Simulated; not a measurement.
# K2OsCl4O2: one candidate structure, part 3 of 3

Aim: relax K2OsCl4O2 from this start, structure reported for this formula (I4/mmm, No. 139), and see where it ends.

DFT PBE, scalar-relativistic, plane waves, PAW. Earlier steps stand in the parts before.

### 4 The relaxation

The input, input.yaml:

```yaml
crystal:
  lattice:
    - [-3.5839943851, 3.5839943851, 4.4411564644]
    - [3.5839943851, -3.5839943851, 4.4411564644]
    - [3.5839943851, 3.5839943851, -4.4411564644]
  atoms:
    - { symbol: K, position: [0.75, 0.25, 0.5] }
    - { symbol: K, position: [0.25, 0.75, 0.5] }
    - { symbol: Os, position: [0.0, 0.0, 0.0] }
    - { symbol: Cl, position: [0.2381363378, 0.2381363378, 0.4762726756] }
    - { symbol: Cl, position: [0.2381363378, 0.7618636622, 0.0] }
    - { symbol: Cl, position: [0.7618636622, 0.7618636622, 0.5237273244] }
    - { symbol: Cl, position: [0.7618636622, 0.2381363378, 0.0] }
    - { symbol: O, position: [0.1966617572, 0.1966617572, 0.0] }
    - { symbol: O, position: [0.8033382428, 0.8033382428, 0.0] }
basis:
  ecutwfc: 420
kpoints:
  mp_grid: { grid: [6, 6, 6] }
hamiltonian:
  xc: pbe
scf:
  occupations: { method: gaussian, width: 0.02 }
output:
  forces: true
  stress: true
  eigenvalues: true
relax:
  adjacent_minimum: "off"
  f_tol: 0.01
  max_steps: 80
  cell: { stress_tol: 0.05 }
```

Launch:

```sh
$ dft run input.yaml --threads 1 --pin off --max-ram 2560MiB --backend cpu --events-out ev --progress --plain --runs-dir out
```

The program printed:

```text
Warning: RAYON_NUM_THREADS=1 ignored (pool sized by the plan → 1); use --threads N
Engine: dft, aarch64-unknown-linux-gnu
Pseudopotentials: kind: paw
Pseudopotential: K, paw, valence charge 9, recommended cutoff 420 eV (normal), K.paw
Pseudopotential: Os, paw, valence charge 16, recommended cutoff 420 eV (normal), Os.paw
Pseudopotential: Cl, paw, valence charge 7, recommended cutoff 420 eV (normal), Cl.paw
Pseudopotential: O, paw, valence charge 6, recommended cutoff 420 eV (normal), O.paw
Functional definition: PBE
  parameter kappa = 0.804
  parameter beta = 0.06672455060314922
  exchange = pbe_x(kappa = kappa, mu = beta*pi^2/3)
  correlation = pbe_c(beta = beta)
Crystal: 9 atoms, lattice volume = 228.187 Å³
Basis set: ecut = 420 eV, 4419 PW (Γ), exchange–correlation on 96×96×96 points (8 copies of the dense FFT grid, shifted against one another)
Bands: 46, of which v1, the nominal top of the filled ones, is band 37 counted from 1 (36 counted from 0)
Symmetry: 16 space group operations
Space group: I4/mmm (ITA 139), of the structure as read, at distance tolerance 6.1e-5 Å
k-points: 30 of 216
Non-local potential: K, projectors of the file, l = 0: 3, l = 1: 2, l = 2: 2
Non-local potential: Os, projectors of the file, l = 0: 3, l = 1: 2, l = 2: 2, l = 3: 1
Non-local potential: Cl, projectors of the file, l = 0: 2, l = 1: 2, l = 2: 2
Non-local potential: O, projectors of the file, l = 0: 2, l = 1: 2, l = 2: 1
PAW form: soft (Blöchl's): semilocal exchange-correlation on the pseudo side does not see the compensation charge
PAW one-centre angular grid: K, 110 points (default); XC on 64 Gauss nodes
PAW one-centre angular grid: Os, 590 points (default); XC on 64 Gauss nodes
PAW one-centre angular grid: Cl, 110 points (default); XC on 64 Gauss nodes
PAW one-centre angular grid: O, 110 points (default); XC on 64 Gauss nodes
Initial density: superposition of atomic densities (neutral atoms: chi_scale 0, normalization atom), corrected by the library's trained network
Initial wavefunctions: pseudopotential atomic-orbital guess
Functional: x = pbe(κ = 0.804, μ = 0.2195149727645171), c = pbe(β = 0.06672455060314922)
SCF iter   1: F=—  HF=-19919.784543 eV  |F-HF|=—  |Δ(HF+E_count)|=         —  Δρ=1.48e-3  dr2=3.70e-3  ethr=1.77e-3  ⟨swp⟩=9.5  Hψ=6310  notcnv=0
preconditioner: auto → Resta (q_TF=auto, 2.261 Å⁻¹)  ε∞=3.5  [insulator: Δε(μ)=1.693 eV  Ē_g=12.149 eV  σ=0.020 eV  W_gap=1.00  n_scr=50 (ndim 8)  ℏωp=19.4 eV  f_vac=0.129  D(μ)=0.00/eV (n_scr^D=0)  ε∞_Penn≈3.5]
SCF iter   2: F=—  HF=-19919.788648 eV  |F-HF|=—  |Δ(HF+E_count)|=   4.11e-3  Δρ=8.01e-4  dr2=6.20e-4  ethr=5.00e-6  ⟨swp⟩=2.0  Hψ=2806  notcnv=0  defer=145
SCF iter   3: F=—  HF=-19919.789540 eV  |F-HF|=—  |Δ(HF+E_count)|=   8.92e-4  Δρ=3.91e-4  dr2=3.70e-4  ethr=8.37e-7  ⟨swp⟩=2.0  Hψ=2230  notcnv=0  defer=145
SCF iter   4: F=—  HF=-19919.789710 eV  |F-HF|=—  |Δ(HF+E_count)|=   1.70e-4  Δρ=2.89e-4  dr2=2.22e-4  ethr=4.99e-7  ⟨swp⟩=2.0  Hψ=2165  notcnv=0  defer=145
SCF iter   5: F=—  HF=-19919.789713 eV  |F-HF|=—  |Δ(HF+E_count)|=   2.74e-6  Δρ=6.99e-5  dr2=1.55e-5  ethr=3.00e-7  ⟨swp⟩=2.0  Hψ=1661  notcnv=0  defer=145
SCF iter   6: F=—  HF=-19919.789645 eV  |F-HF|=—  |Δ(HF+E_count)|=   6.84e-5  Δρ=1.45e-5  dr2=1.00e-6  ethr=2.09e-8  ⟨swp⟩=2.0  Hψ=1805  notcnv=0  defer=145
SCF iter   7: F=-19919.789645 eV  HF=-19919.789645 eV  |F-HF|=2.43e-8  |Δ(HF+E_count)|=   4.89e-7  Δρ=2.46e-6  dr2=2.26e-8  ethr=1.35e-10  ⟨swp⟩=10.2  Hψ=7146  notcnv=0
SCF 1 converged in 7 iterations: F = -19919.789645 eV  dr2 = 2.26e-8
relax step   1: F+E_penalty+E_count = -19919.78964502 eV  Δ(F+E_penalty+E_count) = +0.000e0 eV  max|allowed force component| = 1.442e-2 eV/Å  Δτ_max = 0.0000 Å  P = +0.109 GPa  Ω = 228.187 Å³  (7 SCF iters, dr2 threshold 1.00e-7 eV, accepted)
Crystal: 9 atoms, lattice volume = 229.275 Å³
Basis set: ecut = 420 eV, 4423 PW (Γ), exchange–correlation on 96×96×96 points (8 copies of the dense FFT grid, shifted against one another)
Initial density: handed on by an earlier stage of this run
Initial wavefunctions: those handed on with the density
iter 1 solved again at ethr=2.88e-7 eV; its pass at ethr=3.10e-3 eV (dr2=2.13e-4 eV) is discarded
SCF iter   1: F=—  HF=-19919.789636 eV  |F-HF|=—  |Δ(HF+E_count)|=         —  Δρ=3.16e-4  dr2=1.55e-4  ethr=2.88e-7  ⟨swp⟩=3.6  Hψ=7034  notcnv=0
preconditioner: auto → Resta (q_TF=auto, 2.260 Å⁻¹)  ε∞=3.5  [insulator: Δε(μ)=1.739 eV  Ē_g=12.145 eV  σ=0.020 eV  W_gap=1.00  n_scr=50 (ndim 8)  ℏωp=19.3 eV  f_vac=0.131  D(μ)=0.00/eV (n_scr^D=0)  ε∞_Penn≈3.5]
SCF iter   2: F=—  HF=-19919.789606 eV  |F-HF|=—  |Δ(HF+E_count)|=   2.96e-5  Δρ=1.72e-4  dr2=6.08e-5  ethr=2.09e-7  ⟨swp⟩=1.0  Hψ=1380  notcnv=0
SCF iter   3: F=—  HF=-19919.789597 eV  |F-HF|=—  |Δ(HF+E_count)|=   8.87e-6  Δρ=1.42e-4  dr2=6.03e-5  ethr=8.22e-8  ⟨swp⟩=2.0  Hψ=2293  notcnv=0
SCF iter   4: F=—  HF=-19919.789516 eV  |F-HF|=—  |Δ(HF+E_count)|=   8.13e-5  Δρ=4.00e-5  dr2=6.00e-6  ethr=8.15e-8  ⟨swp⟩=2.0  Hψ=2280  notcnv=0
SCF iter   5: F=—  HF=-19919.789515 eV  |F-HF|=—  |Δ(HF+E_count)|=   7.15e-7  Δρ=1.06e-5  dr2=3.84e-7  ethr=8.10e-9  ⟨swp⟩=2.1  Hψ=1472  notcnv=0
SCF iter   6: F=-19919.789516 eV  HF=-19919.789516 eV  |F-HF|=1.04e-8  |Δ(HF+E_count)|=   5.38e-8  Δρ=3.64e-6  dr2=4.16e-8  ethr=8.19e-11  ⟨swp⟩=4.3  Hψ=5865  notcnv=0
SCF 2 converged in 6 iterations: F = -19919.789516 eV  dr2 = 4.16e-8
relax step   2: F+E_penalty+E_count = -19919.78951554 eV  Δ(F+E_penalty+E_count) = +1.295e-4 eV  max|allowed force component| = 6.413e-3 eV/Å  Δτ_max = 0.0045 Å  P = +0.036 GPa  Ω = 229.275 Å³  energy of the carried Pulay correction = -7.609e-4 eV  (6 SCF iters, dr2 threshold 6.06e-8 eV, accepted)
Crystal: 9 atoms, lattice volume = 229.992 Å³
Basis set: ecut = 420 eV, 4479 PW (Γ), exchange–correlation on 96×96×96 points (8 copies of the dense FFT grid, shifted against one another)
iter 1 solved again at ethr=1.52e-7 eV; its pass at ethr=3.10e-3 eV (dr2=1.12e-4 eV) is discarded
SCF iter   1: F=—  HF=-19919.789231 eV  |F-HF|=—  |Δ(HF+E_count)|=         —  Δρ=2.45e-4  dr2=7.88e-5  ethr=1.52e-7  ⟨swp⟩=3.5  Hψ=6957  notcnv=0
preconditioner: auto → Resta (q_TF=auto, 2.258 Å⁻¹)  ε∞=3.5  [insulator: Δε(μ)=1.749 eV  Ē_g=12.141 eV  σ=0.020 eV  W_gap=1.00  n_scr=50 (ndim 8)  ℏωp=19.3 eV  f_vac=0.132  D(μ)=0.00/eV (n_scr^D=0)  ε∞_Penn≈3.5]
SCF iter   2: F=—  HF=-19919.789214 eV  |F-HF|=—  |Δ(HF+E_count)|=   1.71e-5  Δρ=1.31e-4  dr2=3.01e-5  ethr=1.06e-7  ⟨swp⟩=1.0  Hψ=1380  notcnv=0
SCF iter   3: F=—  HF=-19919.789221 eV  |F-HF|=—  |Δ(HF+E_count)|=   6.77e-6  Δρ=8.22e-5  dr2=2.10e-5  ethr=4.07e-8  ⟨swp⟩=2.1  Hψ=2150  notcnv=0
SCF iter   4: F=—  HF=-19919.789216 eV  |F-HF|=—  |Δ(HF+E_count)|=   5.32e-6  Δρ=2.62e-5  dr2=2.52e-6  ethr=2.84e-8  ⟨swp⟩=2.0  Hψ=2286  notcnv=0
SCF iter   5: F=—  HF=-19919.789140 eV  |F-HF|=—  |Δ(HF+E_count)|=   7.60e-5  Δρ=8.70e-6  dr2=2.35e-7  ethr=3.40e-9  ⟨swp⟩=2.0  Hψ=1410  notcnv=0
SCF iter   6: F=—  HF=-19919.789140 eV  |F-HF|=—  |Δ(HF+E_count)|=   4.33e-8  Δρ=2.05e-6  dr2=1.41e-8  ethr=3.18e-10  ⟨swp⟩=2.0  Hψ=1816  notcnv=0
SCF iter   7: F=-19919.789140 eV  HF=-19919.789140 eV  |F-HF|=1.42e-9  |Δ(HF+E_count)|=   5.87e-9  Δρ=8.04e-7  dr2=1.45e-9  ethr=1.01e-11  ⟨swp⟩=5.0  Hψ=4590  notcnv=0
SCF 3 converged in 7 iterations: F = -19919.789140 eV  dr2 = 1.45e-9
relax step   3: F+E_penalty+E_count = -19919.78913973 eV  Δ(F+E_penalty+E_count) = +3.758e-4 eV  max|allowed force component| = 1.286e-3 eV/Å  Δτ_max = 0.0037 Å  P = +0.003 GPa  Ω = 229.992 Å³  energy of the carried Pulay correction = -1.260e-3 eV  (7 SCF iters, dr2 threshold 7.49e-9 eV, accepted)
Initial wavefunctions: pseudopotential atomic-orbital guess (no wavefunctions were taken with the density)
iter 1 solved again at ethr=1.45e-7 eV; its pass at ethr=3.10e-3 eV (dr2=1.07e-4 eV) is discarded
SCF iter   1: F=—  HF=-19919.790317 eV  |F-HF|=—  |Δ(HF+E_count)|=         —  Δρ=5.13e-5  dr2=4.33e-7  ethr=1.45e-7  ⟨swp⟩=3.6  Hψ=10239  notcnv=0
preconditioner: auto → Resta (q_TF=auto, 2.258 Å⁻¹)  ε∞=3.5  [insulator: Δε(μ)=1.750 eV  Ē_g=12.142 eV  σ=0.020 eV  W_gap=1.00  n_scr=50 (ndim 8)  ℏωp=19.3 eV  f_vac=0.132  D(μ)=0.00/eV (n_scr^D=0)  ε∞_Penn≈3.5]
SCF iter   2: F=—  HF=-19919.790402 eV  |F-HF|=—  |Δ(HF+E_count)|=   8.49e-5  Δρ=2.61e-5  dr2=2.50e-7  ethr=5.85e-10  ⟨swp⟩=2.0  Hψ=2455  notcnv=0
SCF iter   3: F=—  HF=-19919.790444 eV  |F-HF|=—  |Δ(HF+E_count)|=   4.26e-5  Δρ=1.37e-5  dr2=1.71e-7  ethr=3.38e-10  ⟨swp⟩=2.0  Hψ=2310  notcnv=0
SCF iter   4: F=—  HF=-19919.790456 eV  |F-HF|=—  |Δ(HF+E_count)|=   1.12e-5  Δρ=2.38e-6  dr2=1.55e-9  ethr=2.31e-10  ⟨swp⟩=2.0  Hψ=2310  notcnv=0
SCF iter   5: F=—  HF=-19919.790456 eV  |F-HF|=—  |Δ(HF+E_count)|=   4.01e-7  Δρ=3.51e-7  dr2=1.32e-10  ethr=2.09e-12  ⟨swp⟩=2.0  Hψ=2298  notcnv=0
SCF iter   6: F=-19919.790456 eV  HF=-19919.790456 eV  |F-HF|=5.82e-11  |Δ(HF+E_count)|=  5.97e-10  Δρ=5.68e-8  dr2=1.22e-11  ethr=1.00e-12  ⟨swp⟩=5.5  Hψ=4785  notcnv=0
SCF 4 converged in 6 iterations: F = -19919.790456 eV  dr2 = 1.22e-11
relax step   4: F+E_penalty+E_count = -19919.79045595 eV  Δ(F+E_penalty+E_count) = -1.316e-3 eV  max|allowed force component| = 1.320e-3 eV/Å  Δτ_max = 0.0000 Å  P = +0.013 GPa  Ω = 229.992 Å³  stress off target by 1.51e-2 GPa  SCF on the basis re-selected at this cell (its energy is not comparable with the rows above)  (6 SCF iters)
basis re-selected at this cell: Δ(F+E_penalty+E_count) = -1.316e-3 eV, ΔP = +0.009 GPa vs the last step (what re-selecting the basis moved, of the pressure what is left beyond the Pulay correction that the steps carried, after the strain that the cell walked since its last selection, with what the two solves' SCF thresholds leave and, on support functions, any second-order correction that the steps lacked; it is no measure of the basis error at this ecutwfc). This SCF's stress stands 1.51e-2 GPa from its target on what of the cell is left free (relax.cell.stress_tol is 5.00e-2 GPa) and its largest allowed force component is 1.32e-3 eV/Å (relax.f_tol is 1.00e-2 eV/Å): within both
SCF converged after 6 iterations
Free energy (F): -19919.790456 eV
Harris-Foulkes:  -19919.790456 eV  (|F-HF|=5.82e-11)
Internal energy: -19919.790456 eV  (E = F + TS)
E sigma→0 (E₀):  -19919.790456 eV
Fermi energy:    3.764455 eV
--- Per-component energies (eV) ---
  E_band       = -794.779542
  E_kinetic    = 2052.238882
  E_local      = -6174.158252  (includes V_loc(G=0)·N_el)
  E_nonlocal   = 234.214421
  E_hartree    = 2349.895608
  E_xc         = -1108.428832
  E_vxc        = -1283.618365  (∫ρ·V_xc dr)
  E_paw        = -13526.679736  (= ΣΔE_a)
  E_vpaw       = -323.252586  (= ΣTr[D̂ρ^β])
  E_aug_tail   = 0.005108  (compensation charges beyond the density's cutoff)
  E_ewald      = -3746.877654
  E_smearing   = -0.000000  (= −TS)
  E_closure    = 0.000000  (closes the sum)
  Σ components = -19919.790456   (vs F -19919.790456, Δ=0.00e0)
--- Forces (eV/Å), atoms counted from 1 ---
  atom   1  K      0.00000000    -0.00000000     0.00000000
  atom   2  K      0.00000000    -0.00000000     0.00000000
  atom   3  Os     0.00000000     0.00000000     0.00000000
  atom   4  Cl     0.00121652     0.00121652     0.00000000
  atom   5  Cl    -0.00121652     0.00121652     0.00000000
  atom   6  Cl    -0.00121652    -0.00121652     0.00000000
  atom   7  Cl     0.00121652    -0.00121652     0.00000000
  atom   8  O      0.00000000     0.00000000     0.00131991
  atom   9  O      0.00000000     0.00000000    -0.00131991
  max |Σ_I F_I| component: 5.64e-18 eV/Å
--- Stress (GPa, compression-positive) ---
        0.015119      -0.000000       0.000000
       -0.000000       0.015119       0.000000
        0.000000       0.000000       0.007570
  P = ⅓ Tr σ = 0.0126 GPa (0.126 kbar)
--- Band table (eV; the first three rows and the last of 30) ---
  k-point 0: bands = ["-84.3542", "-44.4233", "-43.4447", "-43.4447", "-25.8538", "-25.8496", "-15.6601", "-13.9152", "-11.6351", "-11.1757", "-11.1736", "-11.1736", "-9.3896", "-9.3474", "-9.3474", "-9.3376", "-9.3376", "-9.3147", "-2.6105", "-2.4276", "-2.4276", "-1.9876", "-1.4728", "-1.0168", "-0.7230", "-0.7230", "0.4485", "1.0207", "1.0207", "1.2333", "1.3078", "1.3078", "1.4341", "1.4802", "1.4802", "1.7855", "2.4840", "4.6656", "4.6656", "5.5418", "7.0610", "7.7248", "8.9102", "9.3526", "9.4438", "9.9616"]
  k-point 1: bands = ["-84.3542", "-44.4233", "-43.4447", "-43.4447", "-25.8536", "-25.8497", "-15.6597", "-13.9159", "-11.6170", "-11.2168", "-11.1857", "-11.1665", "-9.3718", "-9.3462", "-9.3411", "-9.3369", "-9.3224", "-9.3138", "-2.6270", "-2.4378", "-2.4059", "-1.8883", "-1.5662", "-0.9732", "-0.6842", "-0.6204", "0.4753", "0.9597", "0.9738", "1.0556", "1.2792", "1.3157", "1.3235", "1.4049", "1.4888", "1.6566", "2.6079", "4.6585", "4.7045", "5.3966", "7.2849", "7.9556", "9.1077", "9.5477", "9.6771", "10.0250"]
  k-point 2: bands = ["-84.3542", "-44.4233", "-43.4447", "-43.4447", "-25.8533", "-25.8499", "-15.6588", "-13.9173", "-11.5766", "-11.2646", "-11.2092", "-11.1900", "-9.3438", "-9.3396", "-9.3328", "-9.3285", "-9.3120", "-9.2927", "-2.6643", "-2.4583", "-2.3605", "-1.7479", "-1.6193", "-0.8705", "-0.6065", "-0.4587", "0.5281", "0.7914", "0.8333", "0.8411", "1.1154", "1.2235", "1.2800", "1.3258", "1.4096", "1.4708", "2.8054", "4.6454", "4.7841", "5.0757", "7.5629", "8.6302", "9.6127", "10.0134", "10.0882", "10.3108"]
  k-point 29: bands = ["-84.3542", "-44.4233", "-43.4447", "-43.4447", "-25.8526", "-25.8505", "-15.6552", "-13.9182", "-11.6774", "-11.2505", "-11.2505", "-11.1505", "-9.3245", "-9.3245", "-9.3066", "-9.2819", "-9.2692", "-9.2692", "-2.8556", "-2.3371", "-2.3371", "-1.6651", "-1.4798", "-1.2016", "-0.5649", "-0.5649", "0.2272", "0.8105", "0.8459", "0.8459", "1.0348", "1.3277", "1.3277", "1.3507", "1.3507", "1.7319", "2.3813", "4.8305", "4.8305", "5.5304", "6.5628", "9.8597", "10.3705", "10.5408", "10.5408", "10.9120"]
--- Relaxed structure (3 steps of the walk, 3 accepted, 1 SCFs on fresh bases) ---
  F+E_penalty+E_count = -19919.79045595 eV   max|allowed force component| = 1.320e-3 eV/Å   (the final SCF, on the basis selected at the relaxed cell)
  cell:  # Å, volume = 229.9923 Å³
    - [-3.5986701935646934, 3.5986701935646934, 4.439860221182005]
    - [3.5986701935646934, -3.5986701935646934, 4.439860221182005]
    - [3.5986701935646934, 3.5986701935646934, -4.439860221182005]
  atoms:
    - { symbol: K, position: [0.75, 0.25000000000000006, 0.5] }
    - { symbol: K, position: [0.25000000000000006, 0.75, 0.5] }
    - { symbol: Os, position: [7.739686291029717e-21, 2.118467477145493e-20, 2.6889976960850318e-20] }
    - { symbol: Cl, position: [0.2373207092233272, 0.2373207092233272, 0.4746414184466544] }
    - { symbol: Cl, position: [0.2373207092233271, 0.7626792907766728, 0.0] }
    - { symbol: Cl, position: [0.7626792907766728, 0.7626792907766728, 0.5253585815533458] }
    - { symbol: Cl, position: [0.7626792907766728, 0.2373207092233271, 0.0] }
    - { symbol: O, position: [0.19666665820858317, 0.19666665820858317, 2.688997696085033e-20] }
    - { symbol: O, position: [0.8033333417914168, 0.8033333417914168, 2.6889976960850315e-20] }
```

It took 2.3 min on 1 thread of Arm Neoverse N1, shared host; peak memory 0.6 GiB.

Relaxation path:

```
step  E - E(step 1) (eV/cell)  largest force component (eV/Å)  pressure (GPa)  volume (Å³)
   1                   0.0000                          0.0144            0.11       228.19
   2                   0.0001                          0.0064            0.04       229.28
   3                   0.0005                          0.0013            0.00       229.99
   4                  -0.0008                          0.0013            0.01       229.99
```

Step 1 is the start. Step 4 repeats the geometry before it on a plane-wave basis chosen anew for that cell, so its energy need not be comparable with the rows above.

Lengths and angles in the start's conventional setting:

|  | before | after | change |
| --- | --- | --- | --- |
| a (Å) | 7.168 | 7.197 | +0.4 % |
| b (Å) | 7.168 | 7.197 | +0.4 % |
| c (Å) | 8.882 | 8.880 | 0.0 % |
| volume (Å³/atom) | 25.35 | 25.55 | +0.8 % |
| shortest distance (Å) | 1.747 | 1.746 | 0.0 % |
| space group (0.01 Å) | I4/mmm | I4/mmm | same |

Forces and stress were held to the start's 16 operations: a distortion of lower symmetry was not tested.

### 5 A further run, with the input changed

The input, input.yaml:

```yaml
crystal:
  lattice:
    - [-3.5986701936, 3.5986701936, 4.4398602212]
    - [3.5986701936, -3.5986701936, 4.4398602212]
    - [3.5986701936, 3.5986701936, -4.4398602212]
  atoms:
    - { symbol: K, position: [0.75, 0.25, 0.5] }
    - { symbol: K, position: [0.25, 0.75, 0.5] }
    - { symbol: Os, position: [0.0, 0.0, 0.0] }
    - { symbol: Cl, position: [0.2373207092, 0.2373207092, 0.4746414184] }
    - { symbol: Cl, position: [0.2373207092, 0.7626792908, 0.0] }
    - { symbol: Cl, position: [0.7626792908, 0.7626792908, 0.5253585816] }
    - { symbol: Cl, position: [0.7626792908, 0.2373207092, 0.0] }
    - { symbol: O, position: [0.1966666582, 0.1966666582, 0.0] }
    - { symbol: O, position: [0.8033333418, 0.8033333418, 0.0] }
basis:
  ecutwfc: 420
kpoints:
  mp_grid: { grid: [6, 6, 6] }
hamiltonian:
  xc: pbe
  hubbard: { sites: [{ species: K, l: f, u_eff: 30.0 }] }
scf:
  occupations: { method: gaussian, width: 0.02 }
  max_iter: 100
output:
  forces: true
  eigenvalues: true
  stress: true
```

Launch:

```sh
$ dft run input.yaml --threads 1 --pin off --max-ram 2560MiB --backend cpu --events-out ev --progress --plain --runs-dir out
```

The program printed:

```text
Error: inconsistent input (hamiltonian.hubbard.sites[].l, hamiltonian.hubbard.sites[].shell): the file of K doesn't list 4f, and it can't be added: PBE doesn't bind the shell 4f of the free atom, whose level lies at +0.87 eV. Type an atom or ion with it (hamiltonian.pseudopotentials.projection_atoms), take another file or name another shell
```

Wall time 0.27 s (1 thread of Arm Neoverse N1, shared host); peak memory 0.077 GiB.

### 6 Why it ended so

Nothing was computed: the input was turned down at the start. Its message: «inconsistent input (hamiltonian.hubbard.sites[].l, hamiltonian.hubbard.sites[].shell): the file of K doesn't list 4f, and it can't be added: PBE doesn't bind the shell 4f of the free atom, whose level lies at +0.87 eV ...»

Look at the input: hamiltonian.hubbard.sites is [{species: K, l: f, u_eff: 30.0}]. There is no such shell to put a U on.

What to do: delete hamiltonian.hubbard.sites.

### 7 Results

The summary covers parts 1 to 3. Changes of volume or cell count from the first structure of part 1.

Formation energies count from the elements, computed with the same settings in runs not shown here.

```
                          quantity                                                                      value
               cell (conventional)  a = 7.197 Å, b = 7.197 Å, c = 8.880 Å, α = 90.00°, β = 90.00°, γ = 90.00°
                       space group                                                           I4/mmm (No. 139)
                            volume                                                              25.55 Å³/atom
                   gap on the mesh                                                                    1.75 eV
formation energy from the elements                                                             -1.329 eV/atom
```

What this shows: The space group stayed I4/mmm, and from the first guess the volume went from 23.75 to 25.55 Å³/atom. With -1.33 eV/atom it lies under the elements, which doesn't yet make it stable against other compounds of them. These runs have no spin-orbit coupling; with Os it would split and shift bands.

These are semilocal Kohn-Sham gaps, which aren't the measured quantity. Such gaps usually fall short of the measured ones.
